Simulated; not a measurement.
**InP with Se replacing P, one structure, two calculations**

Cell: a supercell of InP (zinc blende type, F-43m) built from a structure deposited in the COD, with the ions relaxed around the defect (PBE).

Space group F-43m (No. 216); a = 17.5830 Å.

| site | Wyckoff | site symmetry | x | y | z |
| --- | --- | --- | --- | --- | --- |
| In1 | 16e | .3m | 0.4115 | 0.0885 | 0.4115 |
| In3 | 24g | 2.mm | 0.7500 | 0.0838 | 0.7500 |
| In5 | 48h | ..m | 0.7511 | 0.9169 | 0.5831 |
| In14 | 4d | -43m | 0.7500 | 0.7500 | 0.7500 |
| In18 | 16e | .3m | 0.0832 | 0.5832 | 0.9168 |
| Se | 4a | -43m | 0.5000 | 0.0000 | 0.5000 |
| P29 | 48h | ..m | 0.6672 | 0.9988 | 0.6672 |
| P32 | 16e | .3m | 0.8332 | 0.8332 | 0.6668 |
| P36 | 16e | .3m | 0.1665 | 0.6665 | 0.8335 |
| P42 | 24f | 2.mm | 0.0000 | 0.6663 | 0.0000 |

One atom of each set is listed; the run and its k-mesh use a cell of 54 atoms with edges of 12.43, 12.43, 12.43 Å.

First run. Computed with an electronic-structure code: DFT, PBE, plane waves and PAW, scalar-relativistic, 420 eV cutoff, Γ-centred 2×2×2 k-points, Fermi–Dirac smearing 0.01 eV, cell charge +1.

| site | V_zz (10²¹ V/m²) | η |
| --- | --- | --- |
| In1 | 16.20 | 0.00 |
| In3 | 0.96 | 0.61 |
| In5 | -1.15 | 0.77 |
| In18 | 0.19 | 0.00 |
| Se | 0.00 | – |
| P29 | 0.80 | 0.27 |
| P32 | -0.080 | 0.00 |
| P36 | -0.14 | 0.00 |
| P42 | 0.14 | 0.94 |

Second run. The same atoms and settings, except that the functional is r2SCAN and the cutoff is 500 eV.

Question: What does the second run give?

Answer: 

```csv
site,V_zz,η,change of V_zz
In1,16.85,0.00,+0.65
In3,0.97,0.63,+0.01
In5,-1.18,0.77,-0.03
In18,0.20,0.00,+0.01
Se,0.00,–,0.00
P29,0.81,0.28,+0.01
P32,-0.081,0.00,0.00
P36,-0.14,0.00,0.00
P42,0.13,0.94,-0.01
```

The largest change of V_zz is on In1, from 16.20 to 16.85. In per cent, |V_zz| changes by +1 to +4 on In, +1 on P (all sites that start above 0.5). Other sites without a gradient aren't listed.

The defect repeats with the cell of 54 atoms, so it feels its images: sites between two images don't show the values beside a lone defect, and zeros or small values of η there can come from the images' arrangement. The relaxation keeps the site symmetry -43m of the start, so the impurity can't leave its site; a start off the site could end lower. A uniform background compensates the cell's charge. Without spin–orbit coupling (the program notes it for In) the gradients can shift by some per cent, and by up to a factor of two, as the program warns.
For the first run: With a gap of 0.7 eV on this mesh, small gradients can still move by 0.1 × 10²¹ V/m² or more as the k-mesh gets denser.

Time and hardware: of two timed runs behind this (inputs of 54 atoms), the shorter took 49 s of wall time and the longer 70 s, on 4 threads of AMD EPYC 9R14 (Zen 4) or Intel Xeon 6975P-C (Granite Rapids). Launch command: `dft run input.yaml --threads 4 --pin off --max-ram 8192MiB --backend cpu --events-out ev --progress --plain --runs-dir out`. The hosts were shared with other jobs. The program was a development build.
